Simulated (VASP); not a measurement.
# MnN (F-43m) in VASP: a series of runs

The runs below take MnN through single point, with HSE(alpha, omega), PBE0(alpha).

All numbers are computed with VASP 6.6.1; they aren't measurements. Logs are shortened: lines on timing, memory, paths and dates and some standing lists are left out, and cuts for length are marked.

## (1) The crystal as given

It takes space group F-43m (No. 216, cubic). The conventional cell has a = 4.231 Å, b = 4.231 Å, c = 4.231 Å, α = 90.00°, β = 90.00°, γ = 90.00°. Mn (site symmetry -43m) has 4 N at 1.83 Å as nearest neighbours. N (site symmetry -43m) has 4 Mn at 1.83 Å as nearest neighbours.

Measurements of this composition are mostly on another form, of space group No. 139.

## (2) Single point, HSE(alpha, omega), collinear spin, ferromagnetic start

File POSCAR:

```
MnN
1.0
    0.0000000000      2.1154690100      2.1154690100
    2.1154690100      0.0000000000      2.1154690100
    2.1154690100      2.1154690100      0.0000000000
Mn N
1 1
Direct
    0.0000000000      0.0000000000      0.0000000000
    0.7500000000      0.7500000000      0.7500000000
```

File INCAR.step1:

```
ALGO = Normal
EDIFF = 1E-5
ENCUT = 520
GGA = PE
ISIF = 2
ISMEAR = -1
ISPIN = 2
LASPH = True
LCHARG = False
LMAXMIX = 4
LORBIT = 11
LREAL = False
LWAVE = True
MAGMOM = 4 0
NELM = 120
PREC = Accurate
SIGMA = 0.05
```

File INCAR.step2:

```
AEXX = 0.25
ALGO = Normal
EDIFF = 1E-7
ENCUT = 520
GGA = PE
HFSCREEN = 0.1
ISIF = 2
ISMEAR = -1
ISPIN = 2
ISTART = 1
LASPH = True
LCHARG = False
LHFCALC = True
LMAXMIX = 4
LORBIT = 11
LREAL = False
LWAVE = False
MAGMOM = 4 0
NELM = 120
PREC = Accurate
PRECFOCK = Fast
SIGMA = 0.05
```

File KPOINTS:

```
k-points
0
Gamma
  6 6 6
```

Potentials or basis: VASP PAW PBE potentials, release 64 (Mn_pv, N).

Run with:

```bash
$ cat potpaw_PBE.64/Mn_pv/POTCAR potpaw_PBE.64/N/POTCAR > POTCAR
$ cp INCAR.step1 INCAR
$ mpirun -np 1 vasp_std > vasp.out
$ cp INCAR.step2 INCAR
$ mpirun -np 1 vasp_std > vasp.out
```

OUTCAR:

```text
AEXX = 0.25
   EDIFF = 1E-7
   ENCUT = 520
   GGA = PE
   HFSCREEN = 0.1
   ISIF = 2
   ISMEAR = -1
   ISPIN = 2
   ISTART = 1
   LASPH = True
   LHFCALC = True
   LORBIT = 11
   LREAL = False
   NELM = 120
   PREC = Accurate
   PRECFOCK = Fast

 ion  position               nearest neighbor table
   1  0.000  0.000  0.000-   2 1.83   2 1.83   2 1.83   2 1.83
   2  0.750  0.750  0.750-   1 1.83   1 1.83   1 1.83   1 1.83

  LATTYP: Found a face centered cubic cell.
 ALAT       =     4.2309380200

  Lattice vectors:

 A1 = (   0.0000000000,   2.1154690100,   2.1154690100)
 A2 = (   2.1154690100,   0.0000000000,   2.1154690100)
 A3 = (   2.1154690100,   2.1154690100,   0.0000000000)

Analysis of symmetry for initial positions (statically):
=====================================================================
 Subroutine PRICEL returns:
 Original cell was already a primitive cell.

 Routine SETGRP: Setting up the symmetry group for a
 face centered cubic supercell.

 Subroutine GETGRP returns: Found 24 space group operations
 (whereof 24 operations were pure point group operations)
 out of a pool of 48 trial point group operations.

The static configuration has the point symmetry T_d .

Analysis of symmetry for dynamics (positions and initial velocities):
=====================================================================
 Subroutine PRICEL returns:
 Original cell was already a primitive cell.

 Routine SETGRP: Setting up the symmetry group for a
 face centered cubic supercell.

 Subroutine GETGRP returns: Found 24 space group operations
 (whereof 24 operations were pure point group operations)
 out of a pool of 48 trial point group operations.

The dynamic configuration has the point symmetry T_d .

Analysis of structural, dynamic, and magnetic symmetry:
=====================================================================
 Subroutine PRICEL returns:
 Original cell was already a primitive cell.

 Routine SETGRP: Setting up the symmetry group for a
 face centered cubic supercell.

 Subroutine GETGRP returns: Found 24 space group operations
 (whereof 24 operations were pure point group operations)
 out of a pool of 48 trial point group operations.

The overall configuration has the point symmetry T_d .

 Subroutine INISYM returns: Found 24 space group operations
 (whereof 24 operations are pure point group operations),
 and found     1 'primitive' translations

----------------------------------------------------------------------------------------

                                     Primitive cell

  volume of cell :      18.9343

  direct lattice vectors                    reciprocal lattice vectors
     0.000000000  2.115469010  2.115469010    -0.236354207  0.236354207  0.236354207
     2.115469010  0.000000000  2.115469010     0.236354207 -0.236354207  0.236354207
     2.115469010  2.115469010  0.000000000     0.236354207  0.236354207 -0.236354207

  length of vectors
     2.991724965  2.991724965  2.991724965     0.409377495  0.409377495  0.409377495

  position of ions in fractional coordinates (direct lattice)
     0.000000000  0.000000000  0.000000000
     0.750000000  0.750000000  0.750000000

  ion indices of the primitive-cell ions
   primitive index   ion index
                 1           1
                 2           2

----------------------------------------------------------------------------------------

 KPOINTS: k-points

Automatic generation of k-mesh.
 Grid dimensions read from file:
 generate k-points for:    6    6    6

 Generating k-lattice:

  Cartesian coordinates                     Fractional coordinates (reciprocal lattice)
    -0.039392368  0.039392368  0.039392368     0.166666667  0.000000000  0.000000000
     0.039392368 -0.039392368  0.039392368     0.000000000  0.166666667  0.000000000
     0.039392368  0.039392368 -0.039392368     0.000000000  0.000000000  0.166666667

  Length of vectors
     0.068229582  0.068229582  0.068229582

  Shift w.r.t. Gamma in fractional coordinates (k-lattice)
     0.000000000  0.000000000  0.000000000

 Subroutine IBZKPT returns following result:
 ===========================================

 Found     16 irreducible k-points:

 Following reciprocal coordinates:
            Coordinates               Weight
  0.000000  0.000000  0.000000      1.000000
  0.166667  0.000000  0.000000      8.000000
  0.333333  0.000000  0.000000      8.000000
  0.500000  0.000000  0.000000      4.000000
  0.166667  0.166667  0.000000      6.000000
  0.333333  0.166667  0.000000     24.000000
[... 8 lines left out ...]
 -0.333333  0.333333  0.166667     24.000000
 -0.333333  0.500000  0.166667     12.000000
   k-points           NKPTS =     16   k-points in BZ     NKDIM =    216   number of bands    NBANDS=     15
   number of dos      NEDOS =    301   number of ions     NIONS =      2
   total plane-waves  NPLWV =  13824
   dimension x,y,z NGX =    24 NGY =   24 NGZ =   24
   dimension x,y,z NGXF=    48 NGYF=   48 NGZF=   48
   ions per type =               1   1
   NGX,Y,Z   is equivalent  to a cutoff of  13.34, 13.34, 13.34 a.u.
   NGXF,Y,Z  is equivalent  to a cutoff of  26.67, 26.67, 26.67 a.u.
 SYSTEM =  unknown system
   PREC   = accura    normal or accurate (medium, high low for compatibility)
   ISTART =      1    job   : 0-new  1-cont  2-samecut
   ICHARG =      0    charge: 1-file 2-atom 10-const
   ISPIN  =      2    spin polarized calculation?
   LNONCOLLINEAR =      F non collinear calculations
   LSORBIT =      F    spin-orbit coupling
   LASPH  =      T    aspherical Exc in radial PAW
   ENCUT  =  520.0 eV  38.22 Ry    6.18 a.u.   5.56  5.56  5.56*2*pi/ulx,y,z
   NELM   =    120;   NELMIN=  2; NELMDL=  0     # of ELM steps
   EDIFF  = 0.1E-06   stopping-criterion for ELM
   LREAL  =      F    real-space projection
   EDIFFG = 0.1E-05   stopping-criterion for IOM
   NSW    =      0    number of steps for IOM
   IBRION =     -1    ionic relax: 0-MD 1-quasi-New 2-CG
   NFREE  =      0    steps in history (QN), initial steepest desc. (CG)
   ISIF   =      2    stress and relaxation
   ISYM   =      3    0-nonsym 1-usesym 2-fastsym
   POTIM  = 0.5000    time-step for ionic-motion
   TEBEG  =    0.0;   TEEND  =   0.0 temperature during run
   PSTRESS=    0.0 pullay stress
   NELECT =      18.0000    total number of electrons
   NUPDOWN=      -1.0000    fix difference up-down
   EMIN   =  10.00;   EMAX   =-10.00  energy-range for DOS
   EFERMI =   0.00;   METHOD = LEGACY
   ISMEAR =    -1;   SIGMA  =   0.05  broadening in eV -4-tet -1-fermi 0-gaus
   EFERMI_NEDOS =   21; number of points for ismear=-14 and -15
   IALGO  =     38    algorithm
   IMIX   =      1    mixing-type and parameters
     AMIX     =   0.40;   BMIX     =  1.00
     AMIX_MAG =   1.60;   BMIX_MAG =  1.00
  volume/ion in A,a.u.               =       9.47        63.89
  Fermi-wavevector in a.u.,A,eV,Ry     =   1.609715  3.041920 35.255178  2.591182
  Thomas-Fermi vector in A             =   2.705381
   LORBIT       =     11    0 simple, 1 ext, 2 COOP (PROOUT), +10 PAW based schemes
   GGA     = PE    functional components
   LHFCALC =     T    Hartree Fock is set to
   PRECFOCK=fast      Normal, Fast or Accurate (Low or Medium for compatibility)
   ENCUT4O =  -1.0   cutoff for four orbital integrals eV
   NKREDX  =     1    reduce k-point grid by
   NKREDY  =     1    reduce k-point grid by
   NKREDZ  =     1    reduce k-point grid by
   AEXX    =    0.2500 exact exchange contribution
   HFSCREEN=    0.1000 screening length (either q_TF or 0.3 A-1)
   HFSCREENC=   0.1000 screening length for correlation (either q_TF or 0.3 A-1)
   ENCUTFOCK=  -1.0 apply spherical cutoff to Coloumb kernel
   IVDW    =     0    specifies the selected vdW correction
   LEPSILON=     F    determine dielectric tensor
   LRPA    =     F    only Hartree local field effects (RPA)
 spin polarized calculation
  energy-cutoff  :      520.00
  volume of cell :       18.93
 maximum number of plane-waves:       531
 NGX is ok and might be reduce to    24
  NGX = 14; NGY = 14; NGZ = 14

 number of electron      17.9999987 magnetization       1.3984810

 Free energy of the ion-electron system (eV)
  ---------------------------------------------------
  ext. energy  EPLUGINS =         0.00000000
  ---------------------------------------------------
  free energy    TOTEN  =       -23.01694704 eV

  energy without entropy =      -23.01316937  energy(sigma->0) =      -23.01505820

 E-fermi :   9.0264     XC(G=0): -10.2349

 val. band max:        8.8721492661   @ k =   0.3333   0.0000   0.0000
 cond. band min:       9.0995038965   @ k =  -0.3333   0.1667   0.0000
 fundamental gap:      0.2273546304
 Fermi energy:         9.0264421497

 spin component 1

 k-point     1 :       0.0000    0.0000    0.0000
  band No.  band energies     occupation
      1     -45.4027      1.00000
      2     -45.4027      1.00000
      3     -45.4027      1.00000
      4     -11.1638      1.00000
      5       0.9850      1.00000
      6       0.9851      1.00000
      7       0.9851      1.00000
      8       4.2908      1.00000
      9       4.2910      1.00000
     10      12.8324      0.00000
     11      13.8293      0.00000
     12      13.8295      0.00000
     13      13.8295      0.00000
     14      25.8604      0.00000
     15      25.8604      0.00000
[... 253 lines left out ...]
 k-point    16 :      -0.3333    0.5000    0.1667
  band No.  band energies     occupation
      1     -45.5306      1.00000
      2     -45.4810      1.00000
      3     -45.4587      1.00000
      4      -8.9901      1.00000
      5      -0.4535      1.00000
      6       2.1457      1.00000
      7       3.0712      1.00000
      8       5.1994      1.00000
      9       5.3208      1.00000
     10       6.1498      1.00000
     11       9.3976      0.00060
     12       9.7569      0.00000
     13      18.8172      0.00000
     14      22.0978      0.00000
     15      25.5613      0.00000
 Fermi energy:         9.0264421497

 spin component 2

 k-point     1 :       0.0000    0.0000    0.0000
  band No.  band energies     occupation
      1     -43.2029      1.00000
      2     -43.2029      1.00000
      3     -43.2029      1.00000
      4     -11.1975      1.00000
      5       1.5197      1.00000
      6       1.5197      1.00000
      7       1.5197      1.00000
      8       8.7242      0.99764
      9       8.7242      0.99764
     10      12.8590      0.00000
     11      14.6407      0.00000
     12      14.6407      0.00000
     13      14.6407      0.00000
     14      26.1995      0.00000
     15      26.1995      0.00000
[... 253 lines left out ...]
 k-point    16 :      -0.3333    0.5000    0.1667
  band No.  band energies     occupation
      1     -43.3604      1.00000
      2     -43.3009      1.00000
      3     -43.2729      1.00000
      4      -8.9961      1.00000
      5       0.3247      1.00000
      6       2.6468      1.00000
      7       3.3142      1.00000
      8       6.1008      1.00000
      9       8.5507      0.99993
     10      10.5485      0.00000
     11      10.8592      0.00000
     12      12.3825      0.00000
     13      19.3640      0.00000
     14      22.4918      0.00000
     15      25.8856      0.00000

------------------------ aborting loop because EDIFF is reached ----------------------------------------

  FORCE on cell =-STRESS in cart. coord.  units (eV):
  Direction    XX          YY          ZZ          XY          YZ          ZX
  --------------------------------------------------------------------------------------
  -------------------------------------------------------------------------------------
  Total        0.1976970      0.1976970      0.1976970      0.0000000     -0.0000000      0.0000000
  in kB       16.7286419     16.7286419     16.7286419      0.0000000     -0.0000000      0.0000000
  external PRESSURE =      16.7286419 kB  Pullay stress =       0.0000000 kB

 VOLUME and BASIS-vectors are now :
 -----------------------------------------------------------------------------
  energy-cutoff  :      520.00
  volume of cell :       18.93
      direct lattice vectors                 reciprocal lattice vectors
     0.000000000  2.115469010  2.115469010    -0.236354207  0.236354207  0.236354207
     2.115469010  0.000000000  2.115469010     0.236354207 -0.236354207  0.236354207
     2.115469010  2.115469010  0.000000000     0.236354207  0.236354207 -0.236354207

 POSITION                                       TOTAL-FORCE (eV/Angst)
 -----------------------------------------------------------------------------------
      0.00000      0.00000      0.00000        -0.000000     -0.000000     -0.000000
      3.17320      3.17320      3.17320         0.000000      0.000000      0.000000
 -----------------------------------------------------------------------------------
    total drift:                               -0.000002     -0.000000     -0.000000

  FREE ENERGIE OF THE ION-ELECTRON SYSTEM (eV)
  ---------------------------------------------------
  free  energy   TOTEN  =       -23.0169470358 eV

  energy  without entropy=      -23.0131693687  energy(sigma->0) =      -23.01505820

 total charge

# of ion       s       p       d       tot
------------------------------------------
    1        0.418   6.462   5.248  12.128
    2        1.265   2.522   0.000   3.786
--------------------------------------------------
tot          1.683   8.984   5.248  15.914

 magnetization (x)

# of ion       s       p       d       tot
------------------------------------------
    1        0.033   0.009   1.432   1.473
    2       -0.006  -0.042   0.000  -0.048
--------------------------------------------------
tot          0.027  -0.033   1.432   1.425
```

It took 49 min on 1 thread of AMD EPYC 7R43 (Zen 3), shared host; peak memory 0.22 GiB.

What came out:

| Property | Result |
| --- | --- |
| Free energy | -23.0169 eV |
| Pressure | 1.7 GPa |
| Band gap on the k mesh | none (metal or under the smearing width) |
| Net moment | 1.40 μB per cell |
| Site moments | Mn +1.47; N -0.05 μB |
| Valence electrons inside the program's atomic spheres | Mn 12.13; N 3.79 |

Caveat: the k mesh is coarse (spacing up to 0.43 Å⁻¹), so the values aren't converged, least of all with exact exchange; the PAW data sets were made with another functional, which shifts forces and pressure a little; a cell with one magnetic atom can't hold antiferromagnetic order, which such compounds often take.

(Part 1 of 3 ends here.)
